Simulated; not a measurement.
# Property card for ScAs

Level of theory: DFT r2SCAN, scalar-relativistic, plane waves, PAW.

Settings: cutoff 500 eV, Γ-centred mesh 14×14×14 on the computed 2-atom cell, Gaussian smearing of 0.10 eV; no spin polarisation.

The structure is relaxed at this level of theory with its symmetry kept. Whether it is the stable form of this composition wasn't checked.

```
Sc As
1.0
     0.00000    2.73744    2.73744
     2.73744    0.00000    2.73744
     2.73744    2.73744    0.00000
Sc As
1 1
Direct
  0.00000 0.00000 0.00000
  0.50000 0.50000 0.50000
```

```json
{
  "Space group": "Fm-3m (No. 225)",
  "Volume per atom": "20.51 Å³",
  "Generalised Kohn–Sham band gap": "none (metal)",
  "Density of states at the Fermi level": "0.21 states/eV per cell (so small that it hangs on the mesh: a semimetal, or crossings between mesh points)",
  "Löwdin character within 0.5 eV of the Fermi level": "Sc 3d 63 %, As 4p 33 %",
  "Bulk modulus": "92 GPa",
  "Its pressure derivative": "3.9",
  "Bader charges (e)": "Sc (1 in the cell) 1.68, As (1 in the cell) -1.68"
}
```

Cost: 6 runs of about 1.5 core-minutes in all, on Arm Neoverse V2 (shared hosts).